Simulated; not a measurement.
Crystal: CsH.

```
CELL_PARAMETERS angstrom
0.00000 3.18800 3.18800
3.18800 0.00000 3.18800
3.18800 3.18800 0.00000
ATOMIC_POSITIONS crystal
Cs 0.00000 0.00000 0.00000
H 0.50000 0.50000 0.50000
```

Program: an electronic-structure code. Alike in all runs: potentials or basis all-electron LAPW, scalar-relativistic; no spin polarisation; cell as given; k mesh 7 × 7 × 7; smearing fermi-dirac 0.05 eV; basis error allowed 0.001 eV/atom.

Order these runs on this cell by their band gap on the k mesh, lowest first.
A. level r2SCAN; cutoff (eV) 100
B. level LDA; cutoff (eV) 98
C. level PBEsol; cutoff (eV) 99

B (2.23 eV), C (2.41 eV), A (2.91 eV).

Caveats: spin-orbit coupling is left out, which moves the levels of the heavy elements; the mesh misses the band edges, which the band path finds closer together (some runs); an odd mesh through Γ misses points on the zone boundary, where band edges often lie (some runs).

Time and hardware: 3 timed runs behind this (inputs of 2 atoms) took 2.9 to 4.8 s of wall time each, on one thread of Arm Neoverse V1 or Arm Neoverse V2. The hosts were shared, so the times are rough. The program was a development build.
